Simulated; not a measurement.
Theory: DFT PBEsol, scalar-relativistic, plane waves, PAW.

Cutoff 420 eV; k points 6×6×6 on the computed 8-atom cell (Γ-centred); Gaussian smearing, width 0.02 eV; no spin polarisation.

Structure with the computed forces (eV/Å) in the last three columns:

```xyz
8
Lattice="3.6959 -3.6277 0.0000 3.6959 3.6277 0.0000 -3.5967 0.0000 4.6546" Properties=species:S:1:pos:R:3:forces:R:3 pbc="T T T" pressure_GPa=0.63
Na    2.7967    0.9106    1.1636    0.0000    0.0250    0.0000
Na    0.9983   -0.9106    3.4909    0.0000   -0.0250    0.0000
Bi    2.7967   -2.7817    1.1636    0.0000    0.4360    0.0000
Bi    0.9983    2.7817    3.4909    0.0000   -0.4360    0.0000
O     4.9359   -0.5420    1.1674   -0.2690   -0.2330   -0.0080
O     0.6574   -0.5420    1.1599    0.2690   -0.2330    0.0080
O    -1.1409    0.5420    3.4872    0.2690    0.2330    0.0080
O     3.1376    0.5420    3.4947   -0.2690    0.2330   -0.0080
```

Stress tensor (GPa, compression positive):

```
 1.13  0.00 -0.01
 0.00  0.98  0.00
-0.01  0.00 -0.23
```

Spin–orbit coupling is left out, which can shift energies with elements as heavy as these.

Cost: 1 run of about 0.46 core-minutes, on Arm Neoverse V1 (shared hosts).